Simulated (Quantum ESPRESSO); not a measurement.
The system is TaC.

```
Ta C
1.0
     0.00000    2.22300    2.22300
     2.22300    0.00000    2.22300
     2.22300    2.22300    0.00000
Ta C
1 1
Direct
  0.00000 0.00000 0.00000
  0.50000 0.50000 0.50000
```

Program: Quantum ESPRESSO 7.5. Alike in all runs: task band structure; cell as given; k mesh 10 × 10 × 10; cutoff (eV) 1116; smearing fermi-dirac 0.05 eV.

Q: Order these runs on this cell by their pressure, lowest first.
A. level PBEsol; potentials or basis PseudoDojo 0.4.1 SR PBEsol standard; spin off
B. level PBE; potentials or basis PseudoDojo 0.4 FR PBE standard; spin SOC, no magnetisation
C. level LDA; potentials or basis PseudoDojo 0.4.1 SR LDA standard; spin off; form of the LDA correlation PW92

A: C (-9.3 GPa), A (-1.7 GPa), B (6.5 GPa).

Cost: 3 timed runs behind this (inputs of 2 atoms) needed 33 s to 2.8 min of wall time each, on one thread of Arm Neoverse V2. The hosts were shared, so the times are rough.
